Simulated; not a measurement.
The calculation used DFT PBE, scalar-relativistic, plane waves, PAW. All cells share a 420 eV cutoff and Γ-centred k meshes spaced at most about 0.3 Å⁻¹ (2π included). No spin polarisation.

Temperature and zero-point effects are left out.

Two relaxed structures of SiO2:

A.

```
CELL_PARAMETERS angstrom
5.10581 0.00000 0.00000
-2.55291 4.42176 0.00000
0.00000 0.00000 5.58530
ATOMIC_POSITIONS crystal
Si 0.00000 0.50000 0.83333
Si 0.50000 0.50000 0.16667
Si 0.50000 0.00000 0.50000
O 0.79193 0.58385 0.00000
O 0.20807 0.41615 0.00000
O 0.79193 0.20807 0.66667
O 0.20807 0.79193 0.66667
O 0.41615 0.20807 0.33333
O 0.58385 0.79193 0.33333
```

B.

```
CELL_PARAMETERS angstrom
2.55107 -4.39526 0.00000
2.55107 4.39526 0.00000
-0.19589 0.00000 8.41987
ATOMIC_POSITIONS crystal
Si 0.77502 0.37456 0.71186
Si 0.44127 0.71230 0.83731
Si 0.37456 0.77502 0.21186
Si 0.71230 0.44127 0.33731
O 0.44563 0.79059 0.02439
O 0.58827 0.67725 0.31064
O 0.44824 0.10742 0.27713
O 0.79059 0.44563 0.52439
O 0.10742 0.44824 0.77713
O 0.53702 0.01682 0.73637
O 0.67725 0.58827 0.81064
O 0.01682 0.53702 0.23637
```

Task: Which is lower in energy, and by how much?

Result: B is lower, by 10 meV/atom. A has space group P6_422 (No. 181), 14.0 Å³/atom and a gap of 5.55 eV on its mesh; B has space group Cc (No. 9), 15.7 Å³/atom and a gap of 5.55 eV. Counting O atoms around Si (those within 1.25 times the shortest such distance or 1.15 times the sum of covalent radii), A and B both have Si 4. The lower one is the more open, so pressure narrows the difference. Origin: A, invented; B, reached from a Materials Project cell. The lowest form computed isn't among them: it has space group I-42d (No. 122), 15.5 Å³/atom, is reached from a cell as deposited in COD and lies 3 meV/atom below the best shown. Checks on A: imaginary modes on a 2×2×1 q mesh (to 54i cm⁻¹).

Kohn–Sham gaps at this level usually fall short of measured ones. Cells relaxed within their symmetry can be saddle points. Some candidate types were left out of the draw beforehand, so a known form may be missing.
